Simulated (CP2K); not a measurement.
# GaAs (F-43m) in CP2K: a series of runs

Runs on GaAs. Level: PBE. Tasks: atomic charges.

Everything below comes from runs of CP2K 2026.2. Logs are shortened: lines on timing, memory, paths and dates and some standing lists are left out, and cuts for length are marked.

**What was measured.**

“Evidence of valence band perturbations in GaAsN/GaAs(001): A combined variable-angle spectroscopic ellipsometry and modulated photoreflectance investigation”, 2008, arxiv:0805.2212 reports, for a bulk crystal of GaAs at 300 K: band gap 1.412 ± 0.01 eV (direct).

The results are compared with them further down.

## 1. Starting point

It takes space group F-43m (No. 216, cubic). Conventional cell: a = 5.654 Å, b = 5.654 Å, c = 5.654 Å, α = 90.00°, β = 90.00°, γ = 90.00°. As (site symmetry -43m) is surrounded by 4 Ga at 2.45 Å. Ga (site symmetry -43m) is surrounded by 4 As at 2.45 Å.

## 2. Atomic charges, PBE

File gaas_charges.inp:

```
&GLOBAL
  PROJECT gaas_charges
  RUN_TYPE ENERGY_FORCE
  PRINT_LEVEL LOW
&END GLOBAL
&FORCE_EVAL
  METHOD QS
  STRESS_TENSOR ANALYTICAL
  &DFT
    BASIS_SET_FILE_NAME BASIS_MOLOPT_UZH
    POTENTIAL_FILE_NAME POTENTIAL_UZH
    &MGRID
      CUTOFF 450
      REL_CUTOFF 60
      NGRIDS 4
    &END MGRID
    &QS
      METHOD GPW
      EPS_DEFAULT 1.0E-9
    &END QS
    &KPOINTS
      SCHEME MONKHORST-PACK 8 8 8
      GAMMA_CENTERED T
      SYMMETRY T
      SYMMETRY_BACKEND SPGLIB
    &END KPOINTS
    &SCF
      SCF_GUESS ATOMIC
      EPS_SCF 1.0E-6
      MAX_SCF 100
      ADDED_MOS 10
      CHOLESKY OFF
      EPS_EIGVAL 1.0E-7
      &DIAGONALIZATION ON
        ALGORITHM STANDARD
      &END DIAGONALIZATION
      &MIXING ON
        METHOD BROYDEN_MIXING
        ALPHA 0.4
        BETA 1.5
        NBUFFER 8
      &END MIXING
      &SMEAR ON
        METHOD FERMI_DIRAC
        ELECTRONIC_TEMPERATURE [K] 580.226
      &END SMEAR
    &END SCF
    &XC
      &XC_FUNCTIONAL PBE
      &END XC_FUNCTIONAL
    &END XC
    &PRINT
      &KPOINTS ON
      &END KPOINTS
      &MULLIKEN ON
      &END MULLIKEN
      &MO ON
        ENERGIES T
        OCCUPATION_NUMBERS T
        &EACH
          QS_SCF 0
        &END EACH
        ADD_LAST NUMERIC
      &END MO
      &LOWDIN ON
      &END LOWDIN
      &HIRSHFELD ON
        SHAPE_FUNCTION GAUSSIAN
      &END HIRSHFELD
      &VORONOI ON
        VORONOI_RADII COVALENT
      &END VORONOI
    &END PRINT
  &END DFT
  &SUBSYS
    &CELL
      A 3.9977696088 0.0000000000 0.0000000000
      B 1.9988848044 3.4621700397 0.0000000000
      C 1.9988848044 1.1540566799 3.2641652169
      PERIODIC XYZ
    &END CELL
    &COORD
      SCALED
      As  0.7500000000 0.7500000000 0.7500000000
      Ga  0.0000000000 0.0000000000 0.0000000000
    &END COORD
    &KIND As
      BASIS_SET DZVP-MOLOPT-PBE-GTH-q5
      POTENTIAL GTH-PBE-q5
    &END KIND
    &KIND Ga
      BASIS_SET DZVP-MOLOPT-PBE-GTH-q13
      POTENTIAL GTH-PBE-q13
    &END KIND
    &PRINT
      &ATOMIC_COORDINATES ON
      &END ATOMIC_COORDINATES
      &CELL ON
      &END CELL
    &END PRINT
  &END SUBSYS
  &PRINT
    &FORCES ON
    &END FORCES
    &STRESS_TENSOR ON
    &END STRESS_TENSOR
  &END PRINT
&END FORCE_EVAL
```

Potentials or basis: POTENTIAL_UZH As GTH-PBE-q5, Ga GTH-PBE-q13; DZVP-MOLOPT-PBE-GTH basis.

Started as:

```
> OMP_NUM_THREADS=1 cp2k.psmp -i gaas_charges.inp -o gaas_charges.out
```

gaas_charges.out:

```text

 CP2K| version string:                                       CP2K version 2026.2
 CP2K| Input file name                                          gaas_charges.inp

 GLOBAL| Force Environment number                                              1
 GLOBAL| Basis set file name                                    BASIS_MOLOPT_UZH
 GLOBAL| Potential file name                                       POTENTIAL_UZH
 GLOBAL| MM Potential file name                                     MM_POTENTIAL
 GLOBAL| Coordinate file name                                      __STD_INPUT__
 GLOBAL| Method name                                                        CP2K
 GLOBAL| Project name                                               gaas_charges
 GLOBAL| Run type                                                   ENERGY_FORCE
 GLOBAL| FFT library                                                       FFTW3
[... 8 lines left out ...]
 GLOBAL| CPU model name                                                  UNKNOWN

 CELL| Volume [angstrom^3]:                                            45.179174
 CELL| Vector a [angstrom]:       3.998     0.000     0.000   |a| =     3.997770
 CELL| Vector b [angstrom]:       1.999     3.462     0.000   |b| =     3.997770
 CELL| Vector c [angstrom]:       1.999     1.154     3.264   |c| =     3.997770
 CELL| Angle (b,c), alpha [degree]:                                    60.000000
 CELL| Angle (a,c), beta  [degree]:                                    60.000000
 CELL| Angle (a,b), gamma [degree]:                                    60.000000
 CELL| Numerically orthorhombic:                                              NO
 CELL| Periodicity                                                           XYZ

 CELL_REF| Volume [angstrom^3]:                                        45.179174
 CELL_REF| Vector a [angstrom     3.998     0.000     0.000   |a| =     3.997770
 CELL_REF| Vector b [angstrom     1.999     3.462     0.000   |b| =     3.997770
 CELL_REF| Vector c [angstrom     1.999     1.154     3.264   |c| =     3.997770
 CELL_REF| Angle (b,c), alpha [degree]:                                60.000000
 CELL_REF| Angle (a,c), beta  [degree]:                                60.000000
 CELL_REF| Angle (a,b), gamma [degree]:                                60.000000
 CELL_REF| Numerically orthorhombic:                                          NO
[... 11 lines left out ...]

  Total number of            - Atomic kinds:                                   2
                             - Atoms:                                          2
                             - Shell sets:                                     2
                             - Shells:                                        12
                             - Primitive Cartesian functions:                 10
                             - Cartesian basis functions:                     44
                             - Spherical basis functions:                     38

  Maximum angular momentum of the orbital basis functions:                     3

 MODULE QUICKSTEP: ATOMIC COORDINATES IN ANGSTROM

   Atom Kind Element         X             Y             Z       Z(eff)     Mass
      1    1 As   33      5.996654      3.462170      2.448124   5.0000  74.9216
      2    2 Ga   31      0.000000      0.000000      0.000000  13.0000  69.7230

 SCF PARAMETERS         Density guess:                                    ATOMIC
[... 9 lines left out ...]
                        --------------------------------------------------------
                        level_shift [a.u.]:                             0.000000
                        added MOs                                        10    0
                        --------------------------------------------------------
                        Mixing method:                            BROYDEN_MIXING
[... 11 lines left out ...]
 *******************************************************************************
 BRILLOUIN| K-point scheme                                        Monkhorst-Pack
 BRILLOUIN| K-Point grid                                             8    8    8
 BRILLOUIN| Gamma-centered k-point mesh                                     ON
 BRILLOUIN| K-point symmetry accuracy                               0.100000E-05
 BRILLOUIN| K-Point point group symmetrization                                ON
 BRILLOUIN| Symmetry backend                                             SPGLIB
 BRILLOUIN| Symmetry reduction method                                    SPGLIB
 BRILLOUIN| Wavefunction type                                            COMPLEX
 BRILLOUIN| List of Kpoints [2 Pi/Bohr]                                       29
 BRILLOUIN| Number           Weight            X              Y              Z
 BRILLOUIN|     1           0.01562       -0.37500       -0.37500       -0.37500
 BRILLOUIN|     2           0.04688       -0.37500       -0.37500       -0.25000
 BRILLOUIN|     3           0.04688       -0.37500       -0.37500       -0.12500
 BRILLOUIN|     4           0.01172       -0.37500       -0.37500        0.00000
 BRILLOUIN|     5           0.04688       -0.37500       -0.37500        0.12500
 BRILLOUIN|     6           0.02344       -0.37500       -0.37500        0.25000
[... 21 lines left out ...]
 BRILLOUIN|    28           0.00781        0.00000        0.00000        0.50000
 BRILLOUIN|    29           0.00586        0.00000        0.50000        0.50000
 *******************************************************************************

 Extrapolation method: initial_guess

 Number of electrons:                                                         18
 Number of occupied orbitals:                                                  9
 Number of molecular orbitals:                                                19

 Number of orbital functions:                                                 38
 Number of independent orbital functions:                                     38

 SCF WAVEFUNCTION OPTIMIZATION

  Step     Update method      Time    Convergence         Total energy    Change
  ------------------------------------------------------------------------------
     1 NoMix/Diag. 0.40E+00    1.9     1.07605214       -81.0518143804 -8.11E+01
     2 Broy./Diag. 0.40E+00    2.0     0.05216616       -80.8848267115  1.67E-01
     3 Broy./Diag. 0.40E+00    2.0     0.14029402       -80.8579271194  2.69E-02
     4 Broy./Diag. 0.40E+00    1.9     0.01078209       -80.8907730061 -3.28E-02
     5 Broy./Diag. 0.40E+00    1.9     0.00709131       -80.9218332118 -3.11E-02
     6 Broy./Diag. 0.40E+00    1.9     0.00407745       -80.9284740722 -6.64E-03
     7 Broy./Diag. 0.40E+00    1.9     0.00099078       -80.9280394693  4.35E-04
     8 Broy./Diag. 0.40E+00    2.0     0.00040424       -80.9303959151 -2.36E-03
     9 Broy./Diag. 0.40E+00    2.1     0.00006702       -80.9312076834 -8.12E-04
    10 Broy./Diag. 0.40E+00    2.1     0.00000866       -80.9312560940 -4.84E-05
    11 Broy./Diag. 0.40E+00    1.9     0.00001042       -80.9312751846 -1.91E-05
    12 Broy./Diag. 0.40E+00    2.0     0.00000263       -80.9312722947  2.89E-06
    13 Broy./Diag. 0.40E+00    1.9     0.00000638       -80.9312592933  1.30E-05
    14 Broy./Diag. 0.40E+00    1.9     0.00000056       -80.9312582612  1.03E-06

  *** SCF run converged in    14 steps ***

  Electronic density on regular grids:        -17.9999995729        0.0000004271
  Core density on regular grids:               17.9999999786       -0.0000000214
  Total charge density on r-space grids:        0.0000004057
  Total charge density g-space grids:           0.0000004057

  Overlap energy of the core charge distribution:               0.00000000546787
  Self energy of the core charge distribution:               -110.84104255844619
  Core Hamiltonian energy:                                     32.35068685984608
  Hartree energy:                                               9.37176758315854
  Exchange-correlation energy:                                -11.81266892551865
  Electronic entropic energy:                                  -0.00000122570310
  Fermi energy:                                                 0.16830273824757

  Total energy:                                               -80.93125826120867
  Total energy (extrapolated to T->0):                        -80.93125764835712

 MO| EIGENVALUES AND OCCUPATION NUMBERS FOR K POINT 1
 MO|
 MO|  Index      Eigenvalue [a.u.]        Eigenvalue [eV]             Occupation
 MO|      1              -0.390086             -10.614768               2.000000
 MO|      2              -0.387001             -10.530840               2.000000
 MO|      3              -0.387001             -10.530839               2.000000
 MO|      4              -0.384625             -10.466185               2.000000
 MO|      5              -0.384625             -10.466184               2.000000
 MO|      6              -0.259667              -7.065903               2.000000
[... 11 lines left out ...]
 MO|     18               0.793316              21.587228               0.000000
 MO|     19               0.793316              21.587236               0.000000
 MO| Sum:                                                              18.000000
 MO| E(Fermi):            0.168303 a.u.          4.579750 eV

 MO| EIGENVALUES AND OCCUPATION NUMBERS FOR K POINT 2
 MO|
 MO|  Index      Eigenvalue [a.u.]        Eigenvalue [eV]             Occupation
 MO|      1              -0.390074             -10.614443               2.000000
 MO|      2              -0.386943             -10.529261               2.000000
 MO|      3              -0.386835             -10.526307               2.000000
 MO|      4              -0.384885             -10.473266               2.000000
 MO|      5              -0.384520             -10.463329               2.000000
 MO|      6              -0.262887              -7.153524               2.000000
[... 299 lines left out ...]
 MO| EIGENVALUES AND OCCUPATION NUMBERS FOR K POINT 14
 MO|
 MO|  Index      Eigenvalue [a.u.]        Eigenvalue [eV]             Occupation
 MO|      1              -0.390554             -10.627503               2.000000
 MO|      2              -0.386742             -10.523792               2.000000
 MO|      3              -0.386528             -10.517958               2.000000
 MO|      4              -0.384964             -10.475413               2.000000
 MO|      5              -0.384518             -10.463276               2.000000
 MO|      6              -0.245798              -6.688503               2.000000
[... 11 lines left out ...]
 MO|     18               0.798295              21.722708               0.000000
 MO|     19               0.870820              23.696204               0.000000
 MO| Sum:                                                              18.000000
 MO| E(Fermi):            0.168303 a.u.          4.579750 eV
 MO| Band gap:            0.178501 a.u.          4.857269 eV

 [... the levels of further k-points ...]

 !-----------------------------------------------------------------------------!
                     Mulliken Population Analysis

 #  Atom  Element  Kind  Atomic population                           Net charge
       1     As       1          5.139518                             -0.139518
       2     Ga       2         12.860482                              0.139518
 # Total charge                             18.000000                 -0.000000

 !-----------------------------------------------------------------------------!

 !-----------------------------------------------------------------------------!
                           Hirshfeld Charges

  #Atom  Element  Kind  Ref Charge     Population                    Net charge
      1       As     1       5.000          3.893                         1.107
      2       Ga     2      13.000         14.107                        -1.107

  Total Charge                                                            0.000
 !-----------------------------------------------------------------------------!

 VORONOI| Collecting electron density from MPI ranks and sending to library...
 VORONOI| Voronoi integration finished.

 LOWDIN POPULATION ANALYSIS

 #  Atom  Element  Kind  Atomic population                           Net charge
       1     As       1          4.611397                              0.388603
       2     Ga       2         13.388603                             -0.388603
 # Total charge                             18.000000                 -0.000000

 ENERGY| Total FORCE_EVAL ( QS ) energy [hartree]            -80.931256150552883

 FORCES| Atomic forces [hartree/bohr]
 FORCES|   Atom     x               y               z               |f|
 FORCES|      1 -5.45651842E-05 -3.15002545E-05 -2.22782598E-05   6.68277354E-05
 FORCES|      2 -4.35911071E-05 -2.51702881E-05 -1.77935947E-05   5.33885759E-05
 FORCES| Sum    -9.81562913E-05 -5.66705426E-05 -4.00718545E-05
 FORCES| Total atomic force                                       1.20216311E-04

 STRESS| Analytical stress tensor [bar]
 STRESS|                        x                   y                   z
 STRESS|      x        4.14716576475E+04   5.79585809373E+02   4.09521271679E+02
 STRESS|      y        5.79585809373E+02   4.08026314512E+04   2.36702350047E+02
 STRESS|      z        4.09521271679E+02   2.36702350047E+02   4.06355439464E+04
 STRESS| 1/3 Trace                                             4.09699443484E+04
 STRESS| Determinant                                           6.87388435465E+13

 STRESS| Eigenvectors and eigenvalues of the analytical stress tensor [bar]
 STRESS|                        1                   2                   3
 STRESS| Eigenvalues   4.04678766503E+04   4.04684038561E+04   4.19735525388E+04
 STRESS|      x          -0.353917875750     -0.456234915807      0.816450757133
 STRESS|      y           0.864731932809      0.172975629782      0.471506220406
 STRESS|      z          -0.356343684670      0.872885521188      0.333301733112
```

Run time: 33 s. Hardware: 1 thread of Arm Neoverse V1, shared host; peak memory 0.27 GiB.

What came out:

- Free energy: -2202.2515 eV
- Pressure: 4.1 GPa
- Band gap on the k mesh: 0.48 eV, direct
- Mulliken charges: As -0.14; Ga +0.14 e
- Hirshfeld charges: As +1.11; Ga -1.11 e
- Voronoi charges: As +0.04; Ga -0.04 e

Caveat: Hirshfeld charges from Gaussian shapes aren't those from atomic densities; Mulliken charges move with the basis; the basis of atomic orbitals isn't converged, which shifts pressures, moduli and gaps; the run breaks the cell's symmetry a little.

## 3. Atomic charges, PBE

Changes to gaas_charges.inp since step 2:

```diff
@@ -9,3 +9,3 @@
   &DFT
-    BASIS_SET_FILE_NAME BASIS_MOLOPT_UZH
+    BASIS_SET_FILE_NAME BASIS_ccGRB_UZH
     POTENTIAL_FILE_NAME POTENTIAL_UZH
@@ -87,3 +87,3 @@
     &KIND As
-      BASIS_SET DZVP-MOLOPT-PBE-GTH-q5
+      BASIS_SET ccGRB-D-q5
       POTENTIAL GTH-PBE-q5
@@ -91,3 +91,3 @@
     &KIND Ga
-      BASIS_SET DZVP-MOLOPT-PBE-GTH-q13
+      BASIS_SET ccGRB-D-q13
       POTENTIAL GTH-PBE-q13
```

Potentials or basis: POTENTIAL_UZH As GTH-PBE-q5, Ga GTH-PBE-q13; ccGRB-D basis.

Started as:

```
> OMP_NUM_THREADS=1 cp2k.psmp -i gaas_charges.inp -o gaas_charges.out
```

It took 15 s on 1 thread of Arm Neoverse V1, shared host; peak memory 0.25 GiB.

The run converged. Its results:

```yaml
Free_energy: -2201.7372 eV
Pressure: 5.8 GPa
Band_gap_on_the_k_mesh: 0.60 eV, direct
Mulliken_charges: As +0.01; Ga -0.01 e
Hirshfeld_charges: As +1.10; Ga -1.10 e
Voronoi_charges: As +0.04; Ga -0.04 e
```

Levels at points of the mesh, in eV from the valence-band top:
```
           k point  band 7  band 8  band 9  band 10  band 11  band 12
(0.00, 0.00, 0.00)    0.00    0.00    0.00     0.60     3.88     3.88
(0.00, 0.00, 0.50)   -6.72   -1.18   -1.18     1.03     4.83     4.83
(0.00, 0.50, 0.50)   -6.88   -2.75   -2.75     1.54     1.80    10.33
```

Caveat: Hirshfeld charges from Gaussian shapes aren't those from atomic densities; Mulliken charges move with the basis; the basis of atomic orbitals isn't converged, which shifts pressures, moduli and gaps.

[end of part 1 of 2]
